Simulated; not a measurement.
## A run on Al2Ru that went wrong

The input below was meant for crystalline Al2Ru, with PBE, plane waves and PAW.

```yaml
crystal:
  lattice:
    - [-1.56042162, 1.56042162, 4.22180559]
    - [1.56042162, -1.56042162, 4.22180559]
    - [1.56042162, 1.56042162, -4.22180559]
  atoms:
    - { symbol: Al, position: [0.65920219, 0.65920219, 0.0] }
    - { symbol: Al, position: [0.34079781, 0.34079781, 0.0] }
    - { symbol: Ru, position: [0.0, 0.0, 0.0] }
basis:
  ecutwfc: 420
kpoints:
  mp_grid: { grid: [18, 18, 18] }
hamiltonian:
  xc: pbe
  hubbard: { sites: [{ species: Al, l: f, u_eff: 4.0 }] }
scf:
  occupations: { method: gaussian, width: 0.1 }
output:
  forces: true
  stress: true
  eigenvalues: true
```

Command:

```bash
dft run input.yaml --threads 1 --pin off --max-ram 2560MiB --backend cpu --events-out ev --progress --plain --runs-dir out
```

Output, shortened:

```text
Error: inconsistent input (hamiltonian.hubbard.sites[].l, hamiltonian.hubbard.sites[].shell): the file of Al doesn't list 4f, and it can't be added: PBE doesn't bind the shell 4f of the free atom, whose level lies at +1.02 eV. Type an atom or ion with it (hamiltonian.pseudopotentials.projection_atoms), take another file or name another shell
```

Task: What is the cause?
A. Two atoms' positions swapped
B. An atom listed twice
C. A Hubbard U on a shell that the atom lacks
D. A smearing wider than the gap allows
E. Plain mixing at a large step in a long cell

Result: C. The term needs an orbital to project on. The cure is the entry removed.

Fix:

```diff
 hamiltonian:
-  hubbard: { sites: [{ species: Al, l: f, u_eff: 4.0 }] }
```

With the mended input the run converges and gives a pressure of 3.99 GPa, a largest force of 0.052 eV/Å, no gap.

The mended run took 20 s on 1 thread of Intel(R) Xeon(R) Processor @ 2.70GHz, with other jobs on the host, peak memory 0.55 GiB.